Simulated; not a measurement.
Space group P4_2/mnm (No. 136). a = 4.898 Å, b = 4.898 Å, c = 3.308 Å, α = 90.00°, β = 90.00°, γ = 90.00°
```tsv
atom	site	symmetry	x	y	z
V	2a	m.mm	0.0000	0.0000	0.0000
F	4f	m.2m	0.3061	0.3061	0.0000
```

Equation of state of this VF2 structure (not necessarily the ground state), with shape and atoms relaxed at each volume where symmetry leaves them free. All numbers below come from DFT PBE+U, scalar-relativistic, plane waves, PAW.

Cutoff 420 eV; k points 6×6×8 on the computed 6-atom cell (Γ-centred); Gaussian smearing, width 0.02 eV; U_eff V 3.25 eV on the d shells (Löwdin-orthogonalised atomic orbitals); collinear spin.

| V (Å³/atom) | E − E(largest V) (meV/atom) | P (GPa) | gap on mesh (eV) |
| --- | --- | --- | --- |
| 11.638 | 36.30 | 15.10 | 2.23 |
| 12.035 | 5.00 | 10.33 | 2.21 |
| 12.432 | -15.45 | 6.30 | 2.20 |
| 12.828 | -26.70 | 2.89 | 2.20 |
| 13.225 | -30.17 | 0.01 | 2.21 |
| 13.622 | -27.11 | -2.43 | 2.22 |
| 14.019 | -18.48 | -4.46 | 2.23 |
| 14.548 | 0.00 | -6.66 | 2.26 |

Task: Fit a third-order Birch–Murnaghan equation to E(V).

Result: V0 = 13.23 Å³/atom, B0 = 88 GPa, B0' = 4.7.

The state reached may not be the lowest one. Moments started parallel, and an antiferromagnetic order may lie lower.

Cost: 8 runs of about 13 core-minutes in all, on Arm Neoverse V2 (shared hosts).